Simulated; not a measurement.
**SrZrO₃ — Zr-91 NMR of the central transition**

Cell: a computed structure from the Materials Project (it need not be an observed phase), atoms as given.

Space group Cmcm (No. 63); a = 8.1781, b = 8.2686, c = 8.2527 Å.

```csv
site,Wyckoff,site symmetry,x,y,z
Sr1,4c,m2m,0.5000,0.5119,0.7500
Sr3,4c,m2m,0.5000,0.0065,0.7500
Zr,8d,-1,0.2500,0.7500,0.0000
O9,8g,..m,0.7049,0.7457,0.7500
O13,8f,m..,0.5000,0.2889,0.5431
O17,8e,2..,0.2918,0.0000,0.0000
```

One atom of each set is listed; the run and its k-mesh use a cell of 20 atoms with edges of 5.81, 5.81, 8.25 Å.

Computed with an electronic-structure code: DFT, PBE, plane waves and PAW, scalar-relativistic, 420 eV cutoff, Γ-centred 4×4×3 k-points, Fermi–Dirac smearing 0.02 eV.

Zr-91 has I = 5/2 and Q = -176.0 mb (Pyykkö 2018); at 14.1 T its Larmor frequency is ν₀ = 56.0 MHz. Only the quadrupole interaction is simulated: positions count from each site's isotropic chemical shift, and J coupling is left out, as are shift anisotropy and dipolar coupling, which fast spinning averages.

Simulated pattern of one Zr site (fast magic-angle spinning, Gaussian broadening 0.2 kHz):

```
offset (kHz)  height
      -3.750       0
      -3.659       1
      -3.568       4
      -3.478       6
      -3.387       7
      -3.296       7
      -3.205       7
      -3.114       7
      -3.023       7
      -2.933       7
      -2.842       8
      -2.751       8
      -2.660       8
      -2.569       8
      -2.479      12
      -2.388      25
      -2.297      53
      -2.206      79
      -2.115      83
      -2.025      71
      -1.934      60
      -1.843      54
      -1.752      51
      -1.661      49
      -1.571      48
      -1.480      48
      -1.389      48
      -1.298      49
      -1.207      50
      -1.117      52
      -1.026      55
      -0.935      60
      -0.844      68
      -0.753      83
      -0.663     100
      -0.572      99
      -0.481      71
      -0.390      33
      -0.299       8
      -0.208       1
```

(1) Which |C_Q| and η does the pattern imply?

## Answers

(1) The pattern spans 3.17 kHz before broadening and its centre of gravity is at -1.44 kHz, which fixes P_Q; the places of the horns and steps fix η. That gives P_Q = 3.66 MHz, |C_Q| = 3.66 MHz and η = 0.10. The sign of C_Q can't be read from the pattern.

Without spin–orbit coupling (the program notes it for Zr) the gradients can shift by some per cent, and by up to a factor of two, as the program warns.

The run behind this (20 atoms in its input) needed 23 s of wall time on one thread of Intel Xeon 6975P-C (Granite Rapids). Launch command: `dft run input.yaml --threads 1 --pin off --max-ram 2560MiB --backend cpu --events-out ev --progress --plain --runs-dir out`. The host was shared, and the program was a development build.
